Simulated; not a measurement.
## GdB2: the effect of starting spin order

Crystal: GdB2.

```
CELL_PARAMETERS angstrom
3.30203 0.00000 0.00000
-1.65102 2.85964 0.00000
0.00000 0.00000 3.94602
ATOMIC_POSITIONS crystal
Gd 0.00000 0.00000 0.00000
B 0.33333 0.66667 0.50000
B 0.66667 0.33333 0.50000
```

The cell comes from a database or a generator and needn't be the stable form of this composition.

Alike in all runs:

| Quantity | Value |
| --- | --- |
| Program | unnamed code |
| Task | single point |
| Functional | PBE |
| Potentials or basis | built-in PAW |
| Cutoff | 420 eV (not typed: the program's choice for these potentials) |
| k mesh | 9 × 9 × 7 |
| Occupations | fermi-dirac, width 0.05 eV |

```csv
starting spin order,spin,starting moments,energy over the lowest run (meV/atom),pressure (GPa),final net moment (μB),final largest site moment (μB)
spin off,no spin polarisation,-,?,?,?,?
fm,"collinear spin, ferromagnetic start","[7.0, 0.0, 0.0] μB",0.0,-0.4,7.21,6.97
random,"collinear spin, random start","[-3.68, 0.0, 0.0] μB",0.0,-0.4,-7.21,6.97
```

**Question.** What does the run with starting spin order spin off give?

**Answer.** Energy over the lowest run 2458.9 meV/atom; pressure -9.0 GPa; final net moment 0.00 μB; final largest site moment 0.00 μB.

Caveats: a cell with one magnetic atom can't hold antiferromagnetic order, which such compounds often take (some runs).

Cost: 3 timed runs behind this (PBE single point; inputs of 3 atoms) took 1.2 to 3.3 s of wall time each, on 2 threads of Arm Neoverse V2. Launch command: `dft run input.yaml --threads 2 --pin off --max-ram 5632MiB --backend cpu --events-out ev --progress --plain --runs-dir out`. The hosts were shared with other jobs. The program was a development build.
